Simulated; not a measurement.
# HfS2 (P-3m1): a series of runs, part 2 of 2

## 4. Phonons, PBEsol

input.yaml reads:

```yaml
crystal:
  lattice:
    - [3.63966418, 0.0, 0.0]
    - [-1.81983209, 3.1520416411, 0.0]
    - [0.0, 0.0, 6.05556247]
  atoms:
    - { symbol: Hf, position: [0.0, 0.0, 0.0] }
    - { symbol: S, position: [0.3333333333, 0.6666666667, 0.23604795] }
    - { symbol: S, position: [0.6666666667, 0.3333333333, 0.76395205] }
hamiltonian:
  xc: pbesol
  pseudopotentials: { kind: paw }
kpoints:
  mp_grid: { grid: [6, 6, 4] }
scf:
  occupations: { method: fixed }
phonons:
  method: dfpt
  dielectric: true
  rigid_motions: translations
```

Potentials or basis: built-in PAW.

Started as:

```sh
$ dft run input.yaml --threads 2 --pin off --max-ram 5632MiB --backend cpu --events-out ev --progress --plain --runs-dir out
```

Standard output:

```text
Warning: RAYON_NUM_THREADS=2 ignored (pool sized by the plan → 2); use --threads N
Engine: dft, x86_64-unknown-linux-gnu
Pseudopotentials: kind: paw
Pseudopotential: Hf, paw, valence charge 26, recommended cutoff 420 eV (normal), Hf.paw
Pseudopotential: S, paw, valence charge 6, recommended cutoff 420 eV (normal), S.paw
Functional definition: PBEsol
  exchange = pbesol_x
  correlation = pbesol_c
Crystal: 3 atoms, lattice volume = 69.472 Å³
Basis set: ecut = 420 eV, 1317 PW (Γ), exchange–correlation on 50×50×90 points (8 copies of the dense FFT grid, shifted against one another)
Bands: 23, of which v1, the nominal top of the filled ones, is band 19 counted from 1 (18 counted from 0)
Symmetry: 12 space group operations
k-points: 47 of 144 (irreducible under 2 space group operations, time reversal used)
Non-local potential: Hf, projectors of the file, l = 0: 3, l = 1: 2, l = 2: 2, l = 3: 3
Non-local potential: S, projectors of the file, l = 0: 2, l = 1: 2, l = 2: 2
PAW form: soft (Blöchl's): semilocal exchange-correlation on the pseudo side does not see the compensation charge
PAW frozen core: Hf, regenerated for the run's functional, and the local potential with it (the file was generated under x = pbe(κ = 0.804, μ = 0.2195149727645171), c = pbe(β = 0.06672455060314922))
PAW frozen core: S, regenerated for the run's functional, and the local potential with it (the file was generated under x = pbe(κ = 0.804, μ = 0.2195149727645171), c = pbe(β = 0.06672455060314922))
PAW one-centre angular grid: Hf, 590 points (default); XC on 64 Gauss nodes
[... 92 lines left out ...]
  optical modes at Γ without the LO–TO term, one row a degenerate level:
      ω (cm⁻¹)  modes    IR ((D/Å)²/amu)
        138.75      2            45.0747
        255.58      2             0.0000
        296.52      1             1.4436
        314.76      1             0.0000
  optical modes at Γ + LO–TO along q̂ = [1.0000, 0.0000, 0.0000]:
      ω (cm⁻¹)  modes    IR ((D/Å)²/amu)
        138.75      1            22.5374
        255.58      2             0.0000
        295.26      1            22.5374
        296.52      1             1.4436
        314.76      1             0.0000
  optical modes at Γ + LO–TO along q̂ = [0.0000, 1.0000, 0.0000]:
      ω (cm⁻¹)  modes    IR ((D/Å)²/amu)
        138.75      1            22.5374
        255.58      2             0.0000
        295.26      1            22.5374
        296.52      1             1.4436
        314.76      1             0.0000
  optical modes at Γ + LO–TO along q̂ = [0.0000, 0.0000, 1.0000]:
      ω (cm⁻¹)  modes    IR ((D/Å)²/amu)
        138.75      2            45.0747
        255.58      2             0.0000
        312.00      1             1.4436
        314.76      1             0.0000
```

second_order_force_constants.tsv:

```text
# format = dft-second-order-force-constants/2
# a1_ang = 3.639664179985995e0 0e0 0e0
# a2_ang = -1.8198320899929974e0 3.152041641112129e0 0e0
[... 47 lines left out ...]
2	0	0	0	0	0	-1.6698989276360772e0	-4.90108128105732e-22	-6.880466482942479e-16	-1.759720261428553e-22	-1.6698989276360767e0	-5.441010251459916e-23	-6.880464835933972e-16	1.470543311205389e-24	-7.6261518260115375e0
2	1	0	0	0	1	-3.015650056265187e0	2.889471088191599e-22	-3.7323934779412683e-16	-2.5188993143717213e-23	-3.0156500562651867e0	4.9998472580983005e-23	-3.732395124949777e-16	-5.882173244821528e-24	-2.0271102938255723e0
2	2	0	0	0	2	4.685548983901264e0	2.0116101928657216e-22	1.0612859960883747e-15	2.0116101928657252e-22	4.685548983901263e0	4.4116299336161554e-24	1.0612859960883749e-15	4.411629933616139e-24	9.653262119837109e0
```

Run time: 2.3 min. Hardware: 2 threads of Intel Xeon at 2.70GHz, shared host; peak memory 2 GiB.

Results:

- Free energy: -17372.5503 eV
- Band gap on the k mesh: 1.11 eV, indirect (least direct gap 1.89 eV)
- Electronic dielectric tensor (diagonal): 10.19, 10.19, 4.70
- Born charges (mean of the diagonal): Hf +5.10; S -2.55 e
- Highest phonon frequency at Γ, LO-TO splitting left out: 315 cm⁻¹
- Static dielectric tensor (diagonal): 46.13, 46.13, 5.21

Phonon frequencies in cm⁻¹ (negative: imaginary):
```
              q point                    frequencies
(0.000, 0.000, 0.000)  0 0 0 139 139 256 256 297 315
```

Electronic dielectric tensor:
```
10.19  0.00  0.00
 0.00 10.19  0.00
 0.00  0.00  4.70
```

Born effective charge tensors (e):
atom 1, Hf
```
6.79 0.00 0.00
0.00 6.79 0.00
0.00 0.00 1.72
```
atom 2, S
```
-3.39  0.00  0.00
 0.00 -3.39  0.00
 0.00  0.00 -0.86
```
atom 3, S
```
-3.39  0.00  0.00
 0.00 -3.39  0.00
 0.00  0.00 -0.86
```

Static dielectric tensor, electrons and zone-centre modes:
```
46.13  0.00  0.00
 0.00 46.13  0.00
 0.00  0.00  5.21
```

Caveat: spin-orbit coupling is left out, which moves the levels of the heavy elements.

## 5. The runs side by side

| task | level | spin | k mesh | cutoff (eV) | smearing | points for each segment of the path | gap on the mesh (eV) |
| --- | --- | --- | --- | --- | --- | --- | --- |
| band structure | r2SCAN | SOC, no magnetisation | 6 × 6 × 4 | 500 | fermi-dirac 0.05 eV | 14 | 1.49 |
| Born charges and dielectric tensor | PBE | off | 8 × 8 × 5 | 420 | fixed | - | 1.20 |
| phonons | PBEsol | off | 6 × 6 × 4 | 420 | fixed | - | 1.11 |

Alike in all rows: potentials or basis built-in PAW; cell as given.

Caveats: spin-orbit coupling is left out, which moves the levels of the heavy elements (some runs); odd divisions of the mesh miss points on the zone boundary, where band edges often lie, so the gap on the mesh can be too wide (some runs).

Total energies depend on the potentials used, so only differences within one code and one set of settings carry meaning.

## 6. Comparison with measurements

Step 2. Measured gap of HfS2: 1.96 eV (indirect; quoted in “Stress-Tuned Optical Transitions in Layered 1T-MX2 (M= Hf, Zr, Sn; X= S, Se) Crystals”, 2022, arxiv:2210.12074). This calculation gives 1.49 eV (-0.47 eV). The value is that of r2SCAN, without temperature or zero-point motion. The cell is a database's relaxed one, not the measured one, which moves gaps too.

Step 3. The gap isn't set beside the measured one, since this odd mesh misses points on the zone boundary.

Step 4. Measured gap of HfS2: 1.96 eV (indirect; quoted in “Stress-Tuned Optical Transitions in Layered 1T-MX2 (M= Hf, Zr, Sn; X= S, Se) Crystals”, 2022, arxiv:2210.12074). This calculation gives 1.11 eV (-0.85 eV). Spin-orbit coupling on Hf is left out. The value is that of PBEsol on a finite k mesh, which can miss the band edges, without temperature or zero-point motion. Semilocal functionals fall short of measured gaps as a rule. The cell is a database's relaxed one, not the measured one, which moves gaps too.
